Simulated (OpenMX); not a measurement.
The system is GaAs.

```
As Ga
1.0
     2.67506    0.00000    0.00000
     0.00000    5.26948    0.00000
     0.00000    0.00000    2.82210
As Ga
1 1
Direct
  0.00000 0.00000 0.00061
  0.00000 0.50000 0.64939
```

Measurements of this composition are mostly on another form, of space group No. 216.

Base run:

* Program: OpenMX 3.8.5
* Functional: PBE
* Dispersion: D3
* Potentials or basis: OpenMX 2013 PBE set, As7.0-s3p2d2, Ga7.0-s3p2d2, grid cutoff 500 Ry
* k mesh: 7 × 5 × 7
* Occupations: fermi-dirac, width 0.05 eV
* Spin: no spin polarisation

Its results: band gap on the k mesh none (metal or under the smearing width); pressure -0.2 GPa; largest force 0.023 eV/Å.

Task: The run is repeated on the same cell with these changes: dispersion from D3 to D3(BJ). What comes out?

Result: Band gap on the k mesh none (metal or under the smearing width); pressure -1.3 GPa; largest force 0.024 eV/Å.

Caveats: the basis of atomic orbitals isn't converged, which shifts pressures, moduli and gaps; pairwise dispersion overbinds metals, which lowers pressure and volume.

Wall-clock times with 2 atoms in the input: PBE+D3 single point, 94 s; PBE+D3(BJ) single point, 95 s. They ran on one thread of Arm Neoverse V1. Each time covers all that its run computed. The hosts were shared with other jobs, which can slow a run.
